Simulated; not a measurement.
The cell is COD entry 2310318, as deposited and not checked against the literature; nothing was relaxed.

Input and log of a run on LaCu₂: DFT, PBE, all-electron PAW with datasets made for the crystal, scalar-relativistic.

```yaml
crystal:
  lattice:
    - [4.3460015567, 0.0, 0.0]
    - [-2.1730007784, 3.763747753, 0.0]
    - [0.0, 0.0, 3.807]
  atoms:
    - { symbol: La, position: [0.0, 0.0, 0.0] }
    - { symbol: Cu, position: [0.3333333333, 0.6666666667, 0.5] }
    - { symbol: Cu, position: [0.6666666667, 0.3333333333, 0.5] }
kpoints:
  mp_grid: { grid: [9, 9, 9] }
  band_path:
    path:
      - [0.0, 0.0, 0.0]
      - [0.5, 0.0, 0.0]
      - [0.3333333333, 0.3333333333, 0.0]
      - [0.0, 0.0, 0.0]
      - [0.0, 0.0, 0.5]
      - [0.5, 0.0, 0.5]
      - [0.3333333333, 0.3333333333, 0.5]
      - [0.0, 0.0, 0.5]
      - [0.5, 0.0, 0.5]
    npoints: 8
scf:
  occupations: { method: fermi_dirac, width: 0.05 }
hamiltonian:
  xc: pbe
  pseudopotentials: { kind: all_electron, datasets: crystal }
output:
  forces: true
  stress: true
  eigenvalues: true
  efg: { contact_densities: true }
```

Output:

```
hamiltonian.pseudopotentials.datasets: crystal makes datasets for this crystal and solves the spheres of its atoms anew in each pass: cutoff 300.0 eV, the density's 1200.0 eV; for an error of 0.50 meV an atom under PBE, 1.5 meV for the cell; an energy difference from a run of another recipe may be off by several times the error for the cell, under r2SCAN by more, where some 0.1 meV an atom stays at smaller errors; Cu in spheres of 1.254 Å, 11 of its electrons in bands; La in spheres of 1.376 Å, 11 of its electrons in bands
band count auto-derived: 30 (N_el = 33.0; filled up to band 17; 21 by the electrons, moments and atoms)
La: output.efg is read without spin–orbit coupling, which moves field gradients at and beside such atoms by some per cent and up to a factor of two; PAW files take it under magnetization.noncollinear and magnetization.spin_orbit
Engine: dft
Pseudopotentials: kind: all_electron
Pseudopotential: La, paw, valence charge 11, recommended cutoff 300 eV (normal), Koelling and Harmon's equation, gaussian nucleus
Pseudopotential: Cu, paw, valence charge 11, recommended cutoff 300 eV (normal), Koelling and Harmon's equation, gaussian nucleus
Functional definition: PBE
  parameter kappa = 0.804
  parameter beta = 0.06672455060314922
  exchange = pbe_x(kappa = kappa, mu = beta*pi^2/3)
  correlation = pbe_c(beta = beta)
Crystal: 3 atoms, lattice volume = 62.272 Å³
Basis set: ecut = 300 eV, 731 PW (Γ), exchange–correlation on 50×50×48 points (8 copies of the dense FFT grid, shifted against one another)
Bands: 30, of which v1, the nominal top of the filled ones, is band 17 counted from 1 (16 counted from 0)
Symmetry: 24 space group operations
Space group: P6/mmm (ITA 191), of the structure as read, at distance tolerance 4.0e-5 Å
k-points: 60 of 729
Non-local potential: La, projectors of the file, l = 0: 2, l = 1: 2, l = 2: 1, l = 3: 2
Non-local potential: Cu, projectors of the file, l = 0: 1, l = 1: 1, l = 2: 2
PAW form: soft (Blöchl's): semilocal exchange-correlation on the pseudo side does not see the compensation charge
PAW one-centre angular grid: La, 590 points (default); XC on its mesh's 1849 points in the sphere
PAW one-centre angular grid: Cu, 590 points (default); XC on its mesh's 1895 points in the sphere
Initial density: superposition of atomic densities (neutral atoms: chi_scale 0, normalization atom)
Initial wavefunctions: pseudopotential atomic-orbital guess
Functional: x = pbe(κ = 0.804, μ = 0.2195149727645171), c = pbe(β = 0.06672455060314922)
iter 1 solved again at ethr=1.00e-1 eV; its pass at ethr=1.00e-1 eV (dr2=3.46e1 eV) is discarded
SCF iter   1: F=—  HF=-321180.953388 eV  |F-HF|=—  |Δ(HF+E_count)|=         —  Δρ=2.25e-1  dr2=3.47e1  ethr=1.00e-1  ⟨swp⟩=2.0  Hψ=10144  notcnv=0
preconditioner: auto → Kerker (q_TF=auto, 2.454 Å⁻¹)  [metal: Δε(μ)=0.010 eV  Ē_g=7.098 eV  σ=0.050 eV  W_gap=0.05  n_scr=20 (ndim 8)  ℏωp=26.2 eV  f_vac=0.000  D(μ)=5.38/eV (n_scr^D=70)]
SCF iter   2: F=—  HF=-321184.114829 eV  |F-HF|=—  |Δ(HF+E_count)|=    3.16e0  Δρ=1.27e-1  dr2=1.05e1  ethr=1.00e-1  ⟨swp⟩=3.0  Hψ=4361  notcnv=0
iter 3 solved again at ethr=1.71e-3 eV; its pass at ethr=3.17e-2 eV (dr2=5.66e-1 eV) is discarded
SCF iter   3: F=—  HF=-321177.739788 eV  |F-HF|=—  |Δ(HF+E_count)|=    6.38e0  Δρ=2.34e-2  dr2=5.51e-1  ethr=1.71e-3  ⟨swp⟩=2.4  Hψ=7630  notcnv=0
SCF iter   4: F=—  HF=-321177.485941 eV  |F-HF|=—  |Δ(HF+E_count)|=   2.54e-1  Δρ=1.75e-2  dr2=1.79e-1  ethr=1.67e-3  ⟨swp⟩=3.5  Hψ=5048  notcnv=0  defer=1
SCF iter   5: F=—  HF=-321177.453064 eV  |F-HF|=—  |Δ(HF+E_count)|=   3.29e-2  Δρ=3.00e-3  dr2=4.28e-3  ethr=5.42e-4  ⟨swp⟩=3.0  Hψ=5017  notcnv=0  defer=1
SCF iter   6: F=—  HF=-321177.458446 eV  |F-HF|=—  |Δ(HF+E_count)|=   5.38e-3  Δρ=8.23e-4  dr2=4.69e-4  ethr=1.30e-5  ⟨swp⟩=3.1  Hψ=3914  notcnv=0  defer=2
SCF iter   7: F=—  HF=-321177.458547 eV  |F-HF|=—  |Δ(HF+E_count)|=   1.01e-4  Δρ=3.96e-4  dr2=1.39e-4  ethr=1.42e-6  ⟨swp⟩=3.0  Hψ=4194  notcnv=0  defer=1
SCF iter   8: F=—  HF=-321177.458533 eV  |F-HF|=—  |Δ(HF+E_count)|=   1.45e-5  Δρ=1.41e-4  dr2=2.40e-5  ethr=4.21e-7  ⟨swp⟩=2.7  Hψ=2878  notcnv=0  defer=1
SCF iter   9: F=—  HF=-321177.458528 eV  |F-HF|=—  |Δ(HF+E_count)|=   4.27e-6  Δρ=4.05e-5  dr2=2.11e-6  ethr=7.27e-8  ⟨swp⟩=3.1  Hψ=3155  notcnv=0  defer=1
SCF iter  10: F=—  HF=-321177.458528 eV  |F-HF|=—  |Δ(HF+E_count)|=   1.11e-7  Δρ=4.17e-5  dr2=1.50e-6  ethr=6.39e-9  ⟨swp⟩=2.9  Hψ=2938  notcnv=0  defer=1
SCF iter  11: F=—  HF=-321177.458528 eV  |F-HF|=—  |Δ(HF+E_count)|=   2.23e-7  Δρ=1.55e-5  dr2=2.01e-7  ethr=4.54e-9  ⟨swp⟩=2.1  Hψ=2831  notcnv=0  defer=1
SCF iter  12: F=-321177.458528 eV  HF=-321177.458528 eV  |F-HF|=4.66e-10  |Δ(HF+E_count)|=   2.99e-8  Δρ=1.09e-6  dr2=8.11e-10  ethr=6.10e-10  ⟨swp⟩=3.0  Hψ=3004  notcnv=0  defer=2
SCF 1 converged in 12 iterations: F = -321177.458528 eV  dr2 = 8.11e-10
  Residual-converged pass: ⟨swp⟩=4.0  Hψ=4183  notcnv=0  max |occ|·‖R‖ = 6.3e-6 eV (tolerance 6.5e-6 eV)  dr2=1.01e-9  dr2_onsite=1.37e-9  max |Δocc| = 2.0e-9
  greatest PAW one-centre occupation: 0.971 electrons in one spin orbital (limit 2), on the La atom at site 0 (counted from 0), in its partial waves of l = 0
NSCF: frozen V_eff on 65 k-points
SCF converged after 12 iterations
Free energy (F): -321177.458528 eV
Harris-Foulkes:  -321177.458528 eV  (|F-HF|=4.66e-10)
Internal energy: -321177.441593 eV  (E = F + TS)
E sigma→0 (E₀):  -321177.450061 eV
Entropy (-TS):   -0.016935 eV (-5.645 meV/atom)
Past the cutoff: the bands carry plane waves up to 1.75 times it, of which those up to 1.5 times it add -0.000497 eV an atom, each by itself; the spheres take 0.000261 eV an atom off the energy for waves past 1.75 times it
By the cutoff:   a pressure is off by up to 0.006 GPa (1.2 times the spheres' own share and the shells' term, over an atom's volume, and 0.004 GPa: a bound that held against runs at twice the plane waves)
Past the cutoffs: a stress includes 0.0009 GPa for waves and charges beyond them, in addition to the slope of what the spheres take
In the spheres:  the bands' charges fall short by 3.9e-6 e at most (sound up to 1e-3)
Fermi energy:    14.651823 eV
--- Per-component energies (eV) ---
  The terms above E_closure are by the made datasets' own strengths, without shells solved beside the bands.
--- Forces (eV/Å), atoms counted from 1 ---
  atom   1  La    -0.00000000     0.00000000     0.00000000
  atom   2  Cu    -0.00000000     0.00000000     0.00000000
  atom   3  Cu     0.00000000    -0.00000000    -0.00000000
  max |Σ_I F_I| component: 1.16e-18 eV/Å
--- Stress (GPa, compression-positive) ---
        0.472139       0.000000      -0.000000
        0.000000       0.472139      -0.000000
       -0.000000      -0.000000       0.843276
  P = ⅓ Tr σ = 0.5959 GPa (5.959 kbar)
--- PAW observables at the nuclei: V_zz in 10²¹ V/m², potentials from the cell's mean, atoms counted from 1 ---
  atom   1  La V_zz =    +2.395164   η = 0.0000   by run symmetry: allowed
            electrostatic potential = -9876.941619 V   contact ρ = 2246674.933914 e/Å³
  atom   2  Cu V_zz =    +4.991949   η = 0.0000   by run symmetry: allowed
            electrostatic potential = -3759.525815 V   contact ρ = 147648.971145 e/Å³
  atom   3  Cu V_zz =    +4.991949   η = 0.0000   by run symmetry: allowed
            electrostatic potential = -3759.525815 V   contact ρ = 147648.971145 e/Å³
--- Band table (eV; the first three rows and the last of 60) ---
  k-point 0: bands = ["-18.0316", "-1.6368", "-1.6368", "-1.4874", "8.2356", "10.7935", "11.4106", "11.4106", "11.4408", "11.4408", "11.6151", "11.6151", "11.8438", "11.9861", "11.9861", "14.8182", "14.8182", "15.1431", "16.2389", "16.3994", "16.6072", "16.6072", "16.8152", "16.8152", "16.8711", "18.7947", "18.7947"]
  k-point 1: bands = ["-18.0247", "-1.6270", "-1.6270", "-1.5862", "8.4285", "10.8522", "11.3321", "11.3321", "11.4805", "11.4805", "11.5496", "11.5496", "11.8831", "12.0179", "12.0179", "14.9573", "14.9573", "15.1816", "16.2407", "16.2775", "16.6112", "16.6112", "16.8220", "16.8220", "16.8719", "18.4087", "18.4087"]
  k-point 2: bands = ["-18.0071", "-1.8249", "-1.6021", "-1.6021", "8.9473", "11.0046", "11.2162", "11.2162", "11.4090", "11.4090", "11.5057", "11.5057", "11.9851", "12.0713", "12.0713", "14.8279", "15.3277", "15.3277", "16.2099", "16.2450", "16.6216", "16.6216", "16.8503", "16.8503", "16.8741", "17.7355", "17.7355"]
  k-point 59: bands = ["-17.9493", "-2.1229", "-1.7781", "-1.7781", "10.6496", "10.6496", "10.9666", "11.0687", "11.6827", "11.6827", "12.0318", "12.0318", "12.0539", "12.0539", "12.2020", "12.6345", "14.8610", "14.8610", "15.9734", "16.5405", "16.6320", "16.7015", "16.7015", "16.8279", "16.8874", "16.8874", "19.2535"]
```

The run behind this (3 atoms in its input) needed 24 s (wall time) on one thread (processor not recorded). The program was a development build.
